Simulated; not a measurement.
Crystal: CuO (Tenorite).

```
CELL_PARAMETERS angstrom
2.34185 -1.71130 0.00000
2.34185 1.71130 0.00000
-0.85003 0.00000 5.05787
ATOMIC_POSITIONS crystal
Cu 0.50000 0.00000 0.50000
Cu 0.00000 0.50000 0.00000
O 0.41840 0.58160 0.75000
O 0.58160 0.41840 0.25000
```

```yaml
Program: an electronic-structure code
Task: relaxation of cell and atoms
Functional: revPBE
Dispersion: D3(BJ)
Potentials_or_basis: built-in PAW
Cutoff: "420 eV (not typed: the program's choice for these potentials)"
k_mesh: 10 × 10 × 5
Occupations: fermi-dirac, width 0.05 eV
Spin: no spin polarisation
```

At the start: volume 10.13 Å³/atom.

**Question.** How do energy, volume and symmetry change on relaxing?

**Answer.** It ends after 25 steps and the volume is 10.87 Å³/atom (+7.2 %); space group P4_2/mmc (No. 131, to 0.05 Å).

The path:
```csv
step,energy change (eV),largest force (eV/Å),volume (Å³)
1,0.0000,0.2142,40.54
2,-0.0083,0.1898,40.92
3,-0.0239,0.0894,41.61
4,-0.0263,0.0162,42.10
5,-0.0297,0.0012,42.10
6,-0.0295,0.0005,42.20
7,-0.0295,0.0002,42.21
8,-0.0476,0.0014,42.21
9,-0.0540,0.0035,42.72
10,-0.0546,0.0202,43.19
11,-0.0556,0.0018,43.04
12,-0.0555,0.0002,43.07
13,-0.0651,0.0007,43.07
14,-0.0679,0.0034,43.28
15,-0.0681,0.0010,43.36
16,-0.0681,0.0002,43.37
17,-0.0713,0.0009,43.37
18,-0.0722,0.0044,43.45
19,-0.0721,0.0030,43.46
20,-0.0730,0.0034,43.46
21,-0.0733,0.0018,43.46
22,-0.0732,0.0015,43.47
23,-0.0733,0.0014,43.47
24,-0.0734,0.0003,43.48
25,-0.0735,0.0002,43.48
```

Final structure:
```
Cu O
1.0
     2.05221   -2.04362    0.15824
     2.05221    2.04362    0.15824
    -0.40313    0.00000    5.15243
Cu O
2 2
Direct
  0.50000 0.00000 0.50000
  0.00000 0.50000 0.00000
  0.49966 0.50034 0.75000
  0.50034 0.49966 0.25000
```

Caveat: the plane-wave basis is chosen anew once the cell has moved, so the energies of steps on either side of that aren't comparable; the pressure holds a Pulay correction of +0.6 GPa for the finite cutoff; the run has no spin polarisation; pairwise dispersion overbinds metals, which lowers pressure and volume; the PAW data sets come from PBE, with cores solved anew for the run's functional, which leaves a small shift of forces and pressure.

The revPBE+D3(BJ) cell relaxation behind this (4 atoms in its input) needed 5.6 min of wall time on 2 threads of Intel Xeon at 2.5 GHz (Skylake/Cascade Lake), with a peak memory of 0.47 GiB. Command: `dft run input.yaml --threads 2 --pin off --max-ram 5632MiB --backend cpu --events-out ev --progress --plain --runs-dir out`. The host was shared, so the time is rough. The program was a development build.
